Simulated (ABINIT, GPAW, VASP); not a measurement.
ZnSiP2: band gap by level of theory

```
Zn P Si
1.0
    -2.68670    2.68670    5.23003
     2.68670   -2.68670    5.23003
     2.68670    2.68670   -5.23003
Zn P Si
2 4 2
Direct
  0.75000 0.25000 0.50000
  0.00000 0.00000 0.00000
  0.14230 0.62500 0.01730
  0.60770 0.12500 0.98270
  0.87500 0.85770 0.48270
  0.37500 0.39230 0.51730
  0.25000 0.75000 0.50000
  0.50000 0.50000 0.00000
```

```tsv
rung	level	program and potentials	cutoff (eV)	k mesh	task	band gap (eV)	miss (eV)	notes
LDA	LDA	GPAW, the program's PAW data sets (release 1.2.1) made for this functional	600	5 × 5 × 5	band structure	1.19	-0.91	-
LDA	LDA	VASP, LDA PAW files P, Si, Zn, 520 eV	520	5 × 5 × 5	band structure	1.19	-0.91	-
GGA	AM05	VASP, PBE PAW files P, Si, Zn, 520 eV	520	5 × 5 × 5	band structure	1.26	-0.84	potentials made for PBE
GGA	BLYP	VASP, PBE PAW files P, Si, Zn, 520 eV	520	5 × 5 × 5	band structure	1.52	-0.58	potentials made for PBE
GGA	PBE	ABINIT, JTH PAW PBE v2.0	544	4 × 4 × 4	single point	1.32	-0.78	-
GGA	PBE	GPAW, GPAW PAW data sets (gpaw-data 1.2.1)	600	5 × 5 × 5	band structure	(a)	?	-
GGA	PBE	VASP, PBE PAW files P, Si, Zn, 520 eV	520	5 × 5 × 5	band structure	1.32	-0.78	-
GGA	PBEsol	ABINIT, JTH PAW PBE v2.0	544	4 × 4 × 4	single point	(b)	?	potentials made for PBE
GGA	PBEsol	VASP, PBE PAW files P, Si, Zn, 520 eV	520	5 × 5 × 5	band structure	1.19	-0.91	potentials made for PBE
GGA	PW91	VASP, PBE PAW files P, Si, Zn, 520 eV	520	5 × 5 × 5	band structure	1.32	-0.78	potentials made for PBE
GGA	RPBE	VASP, PBE PAW files P, Si, Zn, 520 eV	520	5 × 5 × 5	band structure	1.38	-0.72	potentials made for PBE
GGA	revPBE	VASP, PBE PAW files P, Si, Zn, 520 eV	520	5 × 5 × 5	band structure	1.36	-0.74	potentials made for PBE
```

All rows: no spin polarisation. Gaps are the least found on the k mesh or the band path, and a mesh can miss the band edges. Meshes differ between rows, which moves values too. All levels ran on this one cell, unrelaxed unless noted. Meshes are those of the run's cell of 8 atoms unless a note names another. Misses use the values as printed. Runs on faulty files, with rough fits or with known faults for this quantity aren't shown. No row holds spin-orbit coupling.

Measured: 2.1 eV (arxiv:1506.05371). The runs are for a static lattice.

Estimate the values left out from the other rows.

(a) 1.31 eV, miss -0.79; (b) 1.20 eV, miss -0.90.

Run times: PBE band structure in GPAW, 14 min on one thread. The hosts were shared with other jobs, which can slow a run.
